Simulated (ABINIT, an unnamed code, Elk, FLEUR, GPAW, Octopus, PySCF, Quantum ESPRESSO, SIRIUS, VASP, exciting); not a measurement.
# ZnSe: programs and potentials compared

```
Se Zn
1.0
     0.00000    2.83380    2.83380
     2.83380    0.00000    2.83380
     2.83380    2.83380    0.00000
Se Zn
1 1
Direct
  0.75000 0.75000 0.75000
  0.00000 0.00000 0.00000
```

Alike in all runs: functional PBE; k mesh 8 × 8 × 8; occupations fermi-dirac, width 0.05 eV; no spin polarisation; no spin-orbit coupling. Pressure is positive in compression and, in plane waves, holds the error of the finite cutoff, which the unnamed code's Pulay term estimates and takes out.

```csv
program and potentials,plane-wave cutoff (eV),notes,band gap (eV),pressure (GPa)
"SIRIUS, all-electron FP-LAPW, apw+lo standard",-,-,1.28,-
"Elk, all-electron APW+lo, large basis",-,-,1.29,-
"ABINIT, JTH PAW PBE v2.0",599,9 valence electrons an atom on average,1.29,2.00
"Quantum ESPRESSO, SSSP 1.3 efficiency PBE",748,13 valence electrons an atom on average,1.28,2.16
"Octopus, pseudodojo_pbe (PseudoDojo 0.5, PBE)",-,18 valence electrons an atom on average,1.29,-
"VASP, PBE PAW files Se, Zn, 520 eV",520,9 valence electrons an atom on average,1.29,2.34
"FLEUR, all-electron, FLAPW",-,-,1.29,-
"GPAW, GPAW PAW data sets (gpaw-data 1.2.1)",600,9 valence electrons an atom on average,1.30,2.09
"unnamed code, all-electron LAPW, scalar-relativistic",-,-,1.29,2.12
"exciting, all-electron LAPW+lo, shipped species files, valence relativity iora*",-,-,1.29,-
"unnamed code, unnamed-code PAW (earlier soft set)",420,14 valence electrons an atom on average,?,?
"PySCF, DZVP-MOLOPT-SR/GTH-PBE (potentials made for PBE)",-,atomic basis; 9 valence electrons an atom on average,1.30,-
```

Problem. Estimate from the other rows what the run with the unnamed code, unnamed-code PAW (earlier soft set) gave.

Solution. Band gap 1.28 eV; pressure 2.11 GPa. Its pressure holds a Pulay term of +0.07 GPa. The other rows, which needn't bracket it: band gap 1.28 to 1.30; pressure 2.00 to 2.34.

Run times (inputs of 2 atoms): PBE single point in the unnamed code (2 runs), 1.7 to 15 s each on one thread. The times give a sense of scale. The hosts were shared with other jobs. The unnamed code was a development build.
